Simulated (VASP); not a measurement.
Set up this calculation in VASP 6.6.1, as the native input.

```yaml
Task: single point
Functional: PBE
Potentials_or_basis: VASP PAW PBE potentials, release 64 (Hf_pv, S)
Cutoff: 520 eV
k_mesh: 9 × 9 × 8
Occupations: fermi-dirac, width 0.05 eV
Spin: no spin polarisation
Further_INCAR_settings: ALGO = Normal; EDIFF = 1e-07; NBANDS = 15
```

The structure of HfS lies in POSCAR:

```
HfS
1.0
    3.3851959966      0.0000000000      0.0000000000
   -1.6925979983      2.9316657298      0.0000000000
    0.0000000000      0.0000000000      3.4292359600
Hf S
1 1
Direct
   -0.0053590000      0.0023600000      0.0060000000
    0.6648350000      0.3371690000      0.5139230000
```

The cell comes from a database or a generator and needn't be the stable form of this composition.

The cell isn't the ideal one: atoms moved at random, drawn with an rms of 0.05 Å.

One way to write it, as run:

INCAR

```
PREC = Accurate
ENCUT = 520
EDIFF = 1E-7
ISMEAR = -1
SIGMA = 0.05
LREAL = False
LASPH = True
NELM = 80
ALGO = Normal
ISIF = 2
LWAVE = False
LCHARG = True
GGA = PE
LELF = True
LVHAR = True
NBANDS = 15
```

KPOINTS

```
regular mesh
0
Gamma
  9 9 8
```

Potentials or basis: VASP PAW PBE potentials, release 64 (Hf_pv, S).

The run is started by

```sh
$ cat potpaw_PBE.64/Hf_pv/POTCAR potpaw_PBE.64/S/POTCAR > POTCAR
$ mpirun -np 1 vasp_std > vasp.out
```

It gave:

```json
{
 "Pressure": "1.6 GPa",
 "Largest force": "0.272 eV/Å",
 "Band gap on the k mesh": "none (metal or under the smearing width)"
}
```

Wall time 110 s on 1 thread of AMD EPYC 9R45 (Zen 5) (shared host), peak memory 0.26 GiB.
